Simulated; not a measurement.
# How much does the functional matter for the cell of TiRu?

The starting cell is an entry of the Crystallography Open Database (1963):

```
Ti Ru
1.0
     3.06700    0.00000    0.00000
     0.00000    3.06700    0.00000
     0.00000    0.00000    3.06700
Ti Ru
1 1
Direct
  0.50000 0.50000 0.50000
  0.00000 0.00000 0.00000
```

Atoms and cell were relaxed at zero pressure with plane-wave PAW DFT (one set of PAW datasets, made under PBE, for all functionals; 420 eV; 10×10×10 Γ-centred mesh, fermi-dirac occupations of width 0.100 eV; no spin polarisation, no spin-orbit coupling, no dispersion correction), keeping the symmetry (Pm-3m, No. 221).

Task: How do the functionals compare with each other and with the entry?

Result: The relaxed conventional cells:

```tsv
functional	a (Å)	volume (Å³/atom)	formation energy (eV/atom)
LDA	3.021	13.79	-0.770
PBEsol	3.046	14.13	-0.758
PBE	3.081	14.62	-0.752
the entry	3.067	14.42	–
```

LDA gives the smallest volume and PBE the largest, 6.1 % more, the usual order, since LDA overbinds and PBE's gradient terms loosen the lattice. Against the entry's volume: LDA -4.4 %, PBEsol -2.1 %, PBE +1.4 %. No verdict is drawn from this: the entry is old or was flagged in a check, so the entry may be off as well as the functionals. The formation energies span 0.02 eV an atom, lowest under LDA.

Caveats: each relaxation keeps the start's symmetry, so a distorted cell may lie lower; computed cells are at 0 K with fixed nuclei, while the entry holds thermal expansion, often some tenths of a per cent in volume and more in soft crystals; formation energies are at zero smearing against the elements' usual phases under the same functional, gases as free molecules, uncorrected.

Run times: 4 timed runs behind this (inputs of 2 atoms) took 6 to 7.7 s of wall time each, on 2 threads of Arm Neoverse V1. Launch command: `dft run input.yaml --threads 2 --pin off --max-ram 5632MiB --backend cpu --events-out ev --progress --plain --runs-dir out`. The hosts were shared, so the times are rough. The program was a development build.
